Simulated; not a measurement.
## Calculated electrostatic potentials at the Li nuclei for Li₄B₂O₅

Cell: a Materials Project structure (computed, not necessarily an observed phase).

```cif
data_Li4B2O5
_symmetry_space_group_name_H-M 'C2/c'
_symmetry_Int_Tables_number 15
_cell_length_a 9.6597
_cell_length_b 7.1785
_cell_length_c 6.0571
_cell_angle_alpha 90.000
_cell_angle_beta 108.826
_cell_angle_gamma 90.000
loop_
_atom_site_label
_atom_site_type_symbol
_atom_site_symmetry_multiplicity
_atom_site_Wyckoff_symbol
_atom_site_fract_x
_atom_site_fract_y
_atom_site_fract_z
Li1 Li 8 f 0.3686 0.6968 0.2352
Li2 Li 8 f 0.3661 0.0241 0.0327
B B 8 f 0.4040 0.3487 0.3412
O13 O 8 f 0.2363 0.9115 0.2151
O15 O 8 f 0.4639 0.2007 0.4810
O16 O 4 e 0.5000 0.4546 0.2500
```

One atom of each set is listed; the run and its k-mesh use a cell of 22 atoms with edges of 6.02, 6.02, 6.06 Å.

Level of theory: DFT, r2SCAN, plane waves and PAW, scalar-relativistic, 500 eV cutoff, Γ-centred 4×4×4 k-points, Fermi–Dirac smearing 0.02 eV.

The potential at a nucleus is that of all electrons and the other nuclei. A higher potential binds the core electrons more strongly, so differences between sites of one element are the initial-state part of core-level shifts.

Problem. Rank the Li sites by the potential at the nucleus, lowest first, and give each against the lowest.
A. Li1: 5 O at 1.98–2.35 Å; also 1 Li at 2.49 Å
B. Li2: 4 O at 1.95–2.10 Å; also 2 O at 2.87–3.29 Å

Solution. B (0.00 V), A (0.48 V).

At this cell the r2SCAN pressure is -4 GPa, with principal stresses up to 5 GPa in size, so it isn't the equilibrium cell of r2SCAN. The largest force is 0.3 eV/Å, so the atoms aren't at the calculated equilibrium and relaxing them would move these values.

Timing: the run behind this (22 atoms in its input) needed 32 s on one thread of Intel Xeon 6975P-C (Granite Rapids). Launch command: `dft run input.yaml --threads 1 --pin off --max-ram 2560MiB --backend cpu --events-out ev --progress --plain --runs-dir out`. The host was shared with other jobs. The program was a development build.
